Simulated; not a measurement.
# ZrTiN2 (P4/mmm): a series of runs, part 2 of 3

Earlier steps stand in the parts before.

## Step 3: Phonons, PBEsol

Contents of input.yaml:

```yaml
crystal:
  lattice:
    - [3.158743, 0.0, 0.0]
    - [0.0, 3.158743, 0.0]
    - [0.0, 0.0, 4.459663]
  atoms:
    - { symbol: Zr, position: [0.0, 0.0, 0.0] }
    - { symbol: Ti, position: [0.5, 0.5, 0.5] }
    - { symbol: "N", position: [0.5, 0.5, 0.0] }
    - { symbol: "N", position: [0.0, 0.0, 0.5] }
hamiltonian:
  xc: pbesol
  pseudopotentials: { kind: paw }
kpoints:
  mp_grid: { grid: [8, 8, 6] }
scf:
  occupations: { method: fermi_dirac, width: 0.05 }
phonons:
  method: dfpt
```

Potentials or basis: built-in PAW.

Run with:

```console
$ dft run input.yaml --threads 2 --pin off --max-ram 5632MiB --backend cpu --events-out ev --progress --plain --runs-dir out
```

Log:

```text
Warning: RAYON_NUM_THREADS=2 ignored (pool sized by the plan → 2); use --threads N
zone centre: on kpoints.mp_grid the ground state, and the responses unless they are solved on pairs of k-points, stand on 100 of the mesh's 384 k-points, reduced under 8 symmetry operations, with k and −k counted as one. Each operation leaves every solved displacement unchanged or reverses it
Engine: dft, aarch64-unknown-linux-gnu
Pseudopotentials: kind: paw
Pseudopotential: Zr, paw, valence charge 12, recommended cutoff 420 eV (normal), Zr.paw
Pseudopotential: Ti, paw, valence charge 12, recommended cutoff 420 eV (normal), Ti.paw
Pseudopotential: N, paw, valence charge 5, recommended cutoff 420 eV (normal), N.paw
Functional definition: PBEsol
  exchange = pbesol_x
  correlation = pbesol_c
Crystal: 4 atoms, lattice volume = 44.497 Å³
Basis set: ecut = 420 eV, 855 PW (Γ), exchange–correlation on 48×48×60 points (8 copies of the dense FFT grid, shifted against one another)
Bands: 21, of which v1, the nominal top of the filled ones, is band 17 counted from 1 (16 counted from 0)
Symmetry: 16 space group operations
k-points: 100 of 384 (irreducible under 8 space group operations)
Non-local potential: Zr, projectors of the file, l = 0: 3, l = 1: 2, l = 2: 2, l = 3: 2
Non-local potential: Ti, projectors of the file, l = 0: 3, l = 1: 2, l = 2: 3, l = 3: 1
Non-local potential: N, projectors of the file, l = 0: 2, l = 1: 2, l = 2: 1
PAW form: soft (Blöchl's): semilocal exchange-correlation on the pseudo side does not see the compensation charge
PAW frozen core: Zr, regenerated for the run's functional, and the local potential with it (the file was generated under x = pbe(κ = 0.804, μ = 0.2195149727645171), c = pbe(β = 0.06672455060314922))
PAW frozen core: Ti, regenerated for the run's functional, and the local potential with it (the file was generated under x = pbe(κ = 0.804, μ = 0.2195149727645171), c = pbe(β = 0.06672455060314922))
PAW frozen core: N, regenerated for the run's functional, and the local potential with it (the file was generated under x = pbe(κ = 0.804, μ = 0.2195149727645171), c = pbe(β = 0.06672455060314922))
PAW one-centre angular grid: Zr, 590 points (default); XC on 64 Gauss nodes
PAW one-centre angular grid: Ti, 590 points (default); XC on 64 Gauss nodes
PAW one-centre angular grid: N, 110 points (default); XC on 64 Gauss nodes
Initial density: superposition of atomic densities (neutral atoms: chi_scale 0, normalization atom), corrected by the library's trained network
Initial wavefunctions: pseudopotential atomic-orbital guess
Functional: x = pbesol(κ = 0.804, μ = 0.12345679012345678), c = pbesol(β = 0.046)
SCF iter   1: F=—  HF=-7366.819166 eV  |F-HF|=—  |Δ(HF+E_count)|=         —  Δρ=1.35e-2  dr2=9.06e-2  ethr=1.77e-3  ⟨swp⟩=4.6  Hψ=8900  notcnv=0
preconditioner: auto → Kerker (q_TF=auto, 2.609 Å⁻¹)  [metal: Δε(μ)=0.044 eV  Ē_g=8.237 eV  σ=0.050 eV  W_gap=0.21  n_scr=14 (ndim 8)  ℏωp=23.6 eV  f_vac=0.000  D(μ)=2.72/eV (n_scr^D=28)]
SCF iter   2: F=—  HF=-7366.799062 eV  |F-HF|=—  |Δ(HF+E_count)|=   2.01e-2  Δρ=4.18e-3  dr2=1.06e-2  ethr=2.67e-4  ⟨swp⟩=2.1  Hψ=3386  notcnv=0
SCF iter   3: F=—  HF=-7366.796839 eV  |F-HF|=—  |Δ(HF+E_count)|=   2.22e-3  Δρ=9.53e-4  dr2=4.51e-4  ethr=3.13e-5  ⟨swp⟩=2.0  Hψ=3161  notcnv=0
SCF iter   4: F=—  HF=-7366.796775 eV  |F-HF|=—  |Δ(HF+E_count)|=   6.39e-5  Δρ=1.51e-4  dr2=1.42e-5  ethr=1.33e-6  ⟨swp⟩=2.2  Hψ=2735  notcnv=0
SCF iter   5: F=—  HF=-7366.796771 eV  |F-HF|=—  |Δ(HF+E_count)|=   4.14e-6  Δρ=5.54e-5  dr2=1.51e-6  ethr=4.16e-8  ⟨swp⟩=2.2  Hψ=2856  notcnv=0
SCF iter   6: F=—  HF=-7366.796770 eV  |F-HF|=—  |Δ(HF+E_count)|=   1.01e-6  Δρ=1.30e-5  dr2=1.61e-7  ethr=4.45e-9  ⟨swp⟩=2.5  Hψ=3360  notcnv=0
SCF iter   7: F=—  HF=-7366.796770 eV  |F-HF|=—  |Δ(HF+E_count)|=   2.57e-8  Δρ=3.29e-6  dr2=4.90e-9  ethr=4.73e-10  ⟨swp⟩=2.0  Hψ=2508  notcnv=0
SCF iter   8: F=—  HF=-7366.796770 eV  |F-HF|=—  |Δ(HF+E_count)|=  4.73e-10  Δρ=8.53e-7  dr2=2.75e-10  ethr=1.44e-11  ⟨swp⟩=2.1  Hψ=3143  notcnv=0
SCF iter   9: F=—  HF=-7366.796770 eV  |F-HF|=—  |Δ(HF+E_count)|=  2.55e-11  Δρ=2.44e-7  dr2=2.65e-11  ethr=1.00e-12  ⟨swp⟩=2.0  Hψ=2848  notcnv=0
SCF iter  10: F=-7366.796770 eV  HF=-7366.796770 eV  |F-HF|=1.82e-12  |Δ(HF+E_count)|=  1.82e-12  Δρ=6.26e-8  dr2=1.76e-12  ethr=1.00e-12  ⟨swp⟩=5.0  Hψ=8153  notcnv=0
SCF 1 converged in 10 iterations: F = -7366.796770 eV  dr2 = 1.76e-12
DFPT response loops at Γ: preconditioner auto → Kerker (q_TF=auto, 2.609 Å⁻¹) (partly filled bands, converged f_vac=0.000); β = 1.00, the filter's whole step (`scf.mixing.beta` (0.50) is not read by the response loops under this deck's `scf.mixing.preconditioner`; to damp them name `kerker` or `kerker_dos`, under which they read `scf.mixing.beta`, and type it under 1.00, their step now; both keys bind the ground state too); Broyden in place of MSR1
SCF converged after 10 iterations
Free energy (F): -7366.796770 eV
Harris-Foulkes:  -7366.796770 eV  (|F-HF|=1.82e-12)
Internal energy: -7366.775362 eV  (E = F + TS)
E sigma→0 (E₀):  -7366.786066 eV
Entropy (-TS):   -0.021408 eV (-5.352 meV/atom)
Fermi energy:    16.636506 eV
--- Per-component energies (eV) ---
  E_band       = -137.065878
  E_kinetic    = 869.519819
  E_local      = -1468.352698  (includes V_loc(G=0)·N_el)
  E_nonlocal   = 177.734545
  E_hartree    = 520.090306
  E_xc         = -379.846783
  E_vxc        = -468.770233  (∫ρ·V_xc dr)
  E_paw        = -4165.456454  (= ΣΔE_a)
  E_vpaw       = -287.378264  (= ΣTr[D̂ρ^β])
  E_aug_tail   = 0.000335  (compensation charges beyond the density's cutoff)
  E_ewald      = -2920.825735
  E_core_change = 0.361302  (= ΣΔE_core)
  E_smearing   = -0.021408  (= −TS)
  E_closure    = 0.000000  (closes the sum)
  Σ components = -7366.796770   (vs F -7366.796770, Δ=0.00e0)
--- Band table (eV; the first three rows and the last of 100) ---
  k-point 0: bands = ["-41.0113", "-32.4745", "-17.4016", "-17.3004", "-17.3004", "-10.7178", "-10.3693", "-10.3693", "0.3100", "1.2011", "11.6370", "13.5011", "13.5823", "13.5823", "14.3741", "14.3741", "14.4324", "16.1611", "16.1611", "16.1970", "17.3217"]
  k-point 1: bands = ["-41.0112", "-32.4745", "-17.4014", "-17.3000", "-17.3000", "-10.7475", "-10.3697", "-10.3697", "0.4760", "1.2893", "11.3199", "13.2940", "13.5282", "13.5282", "13.6341", "14.0691", "14.0691", "15.9569", "16.6666", "16.6666", "17.3587"]
  k-point 2: bands = ["-41.0110", "-32.4747", "-17.4009", "-17.2993", "-17.2993", "-10.8059", "-10.3705", "-10.3705", "0.8211", "1.4869", "10.7859", "11.7020", "13.4200", "13.4200", "13.6758", "13.6758", "14.0109", "15.3784", "17.4382", "17.5386", "17.5386"]
  k-point 99: bands = ["-40.9774", "-32.3417", "-17.4600", "-17.4600", "-17.3657", "-10.9753", "-10.9753", "-10.6631", "1.2353", "2.2492", "11.1150", "11.1150", "11.4048", "11.4307", "12.3739", "12.3739", "17.1812", "17.1812", "18.3083", "18.3083", "18.5616"]
--- Phonons (Γ-DFPT): 8 representative perturbations + reference, on 100 of 384 k-points (Σ response iterations 26) ---
  k mesh reduced under 8 symmetry operations, with k and −k counted as one. Each operation leaves every solved displacement unchanged or reverses it
  ASR residual: 4.774e-4 → 0.000e0 eV/Å²; symmetrization residual: 6.429e-6 eV/Å²
  ASR residual per site (eV/Å²): 7.96e-5 4.77e-4 4.28e-5 6.53e-5
  Γ frequencies (cm⁻¹): 0.00 0.00 0.00 212.64 212.64 247.81 359.98 359.98 405.44 537.31 538.82 538.82
  non-analytic LO–TO correction: not included (Born effective charges unavailable; polar crystals: no LO–TO splitting at Γ)
```

second_order_force_constants.tsv:

```text
# format = dft-second-order-force-constants/2
# a1_ang = 3.158743e0 0e0 0e0
# a2_ang = 0e0 3.158743e0 0e0
[... 43 lines left out ...]
0	3	0	0	0	3	-2.8368684357907625e0	-2.465190328815662e-32	0e0	-7.395570986446986e-32	-2.8368684357907625e0	0e0	0e0	0e0	-8.471581620031543e0
1	0	0	0	0	0	-2.168340323832755e0	1.232595164407831e-32	0e0	-1.232595164407831e-32	-2.168340323832755e0	0e0	0e0	0e0	-2.816278188211868e0
1	1	0	0	0	1	6.65165490702385e0	-0e0	-0e0	-0e0	6.65165490702385e0	-0e0	-0e0	-0e0	9.42912831964857e0
[... 8 lines left out ...]
3	2	0	0	0	2	-9.779584993584596e-1	1.232595164407831e-32	0e0	-1.232595164407831e-32	-9.779584993584596e-1	0e0	0e0	0e0	-1.2019565495120261e0
3	3	0	0	0	3	6.121571737658337e0	4.930380657631324e-32	-0e0	4.930380657631324e-32	6.121571737658337e0	-0e0	-0e0	-0e0	1.3619741499873648e1
```

Wall time 49 s (2 threads of Arm Neoverse V1, shared host); peak memory 0.64 GiB.

What came out:

- Free energy: -7366.7968 eV
- Band gap on the k mesh: none (metal or under the smearing width)
- Highest phonon frequency at Γ: 539 cm⁻¹

Levels at points of the mesh, in eV from the Fermi level:
| k point | band 14 | band 15 | band 16 | band 17 | band 18 | band 19 | band 20 | band 21 |
| --- | --- | --- | --- | --- | --- | --- | --- | --- |
| (0.00, 0.00, 0.00) | -3.05 | -2.26 | -2.26 | -2.20 | -0.48 | -0.48 | -0.44 | 0.69 |
| (0.00, 0.00, -0.50) | -3.27 | -3.10 | -3.10 | -2.22 | -1.76 | 0.84 | 1.35 | 1.35 |
| (0.00, -0.50, 0.00) | -5.30 | -4.68 | -4.03 | 0.63 | 1.13 | 1.36 | 2.17 | 2.36 |
| (0.00, -0.50, -0.50) | -5.67 | -5.04 | -5.02 | 1.36 | 1.48 | 1.66 | 3.42 | 3.61 |
| (-0.50, 0.00, 0.00) | -5.30 | -4.68 | -4.03 | 0.63 | 1.13 | 1.36 | 2.17 | 2.36 |
| (-0.50, 0.00, -0.50) | -5.67 | -5.04 | -5.02 | 1.36 | 1.48 | 1.66 | 3.42 | 3.61 |
| (-0.50, -0.50, 0.00) | -3.08 | -3.08 | -2.94 | -2.94 | -2.58 | 1.51 | 1.92 | 2.07 |
| (-0.50, -0.50, -0.50) | -5.21 | -4.26 | -4.26 | 0.54 | 0.54 | 1.67 | 1.67 | 1.93 |

Phonon frequencies in cm⁻¹ (negative: imaginary):
| q point | frequencies |
| --- | --- |
| (0.000, 0.000, 0.000) | 0 0 0 213 213 248 360 360 405 537 539 539 |

Caveat: the PAW data sets come from PBE, with cores solved anew for the run's functional, which leaves a small shift of forces and pressure.

## Step 4: Elastic constants, PBEsol

input.yaml, as its differences from that of step 3:

```diff
@@ -17,3 +17,7 @@
   occupations: { method: fermi_dirac, width: 0.05 }
-phonons:
-  method: dfpt
+output:
+  forces: true
+  stress: true
+elastic:
+  mode: relaxed_ion
+  stencil: two_point
```

Run with:

```console
$ dft run input.yaml --threads 2 --pin off --max-ram 5632MiB --backend cpu --events-out ev --progress --plain --runs-dir out
```

Run time: 22 s. Hardware: 2 threads of Arm Neoverse V2, shared host; peak memory 0.43 GiB.

It converged, with:

```
Free energy            : -7366.7968 eV
Pressure               : -9.9 GPa
Band gap on the k mesh : none (metal or under the smearing width)
Voigt bulk modulus     : 232 GPa
```

Stress tensor (GPa, compression positive):
```
-10.15   0.00   0.00
  0.00 -10.15   0.00
  0.00   0.00  -9.55
```

Levels at points of the mesh, in eV from the Fermi level:
| k point | band 14 | band 15 | band 16 | band 17 | band 18 | band 19 | band 20 | band 21 |
| --- | --- | --- | --- | --- | --- | --- | --- | --- |
| (0.00, 0.00, 0.00) | -3.05 | -2.26 | -2.26 | -2.20 | -0.48 | -0.48 | -0.44 | 0.69 |
| (0.00, 0.00, -0.50) | -3.27 | -3.10 | -3.10 | -2.22 | -1.76 | 0.84 | 1.35 | 1.35 |
| (0.00, -0.50, 0.00) | -5.30 | -4.68 | -4.03 | 0.63 | 1.13 | 1.36 | 2.17 | 2.36 |
| (0.00, -0.50, -0.50) | -5.67 | -5.04 | -5.02 | 1.36 | 1.48 | 1.66 | 3.42 | 3.61 |
| (-0.50, -0.50, 0.00) | -3.08 | -3.08 | -2.94 | -2.94 | -2.58 | 1.51 | 1.92 | 2.07 |
| (-0.50, -0.50, -0.50) | -5.21 | -4.26 | -4.26 | 0.54 | 0.54 | 1.67 | 1.67 | 1.93 |

Elastic tensor in Voigt notation (GPa, in the Cartesian axes of the cell as first typed):
```
408 170 116   0   0   0
170 408 116   0   0   0
117 117 468   0   0   0
  0   0   0 116   0   0
  0   0   0   0 116   0
  0   0   0   0   0 147
```

Caveat: the cell is more than 3 GPa from zero pressure, which shifts response properties; elastic constants of metals need much finer meshes, so these are rough; the pressure holds a Pulay correction of +0.4 GPa for the finite cutoff; the PAW data sets come from PBE, with cores solved anew for the run's functional, which leaves a small shift of forces and pressure.

(Continued in part 3 of 3.)
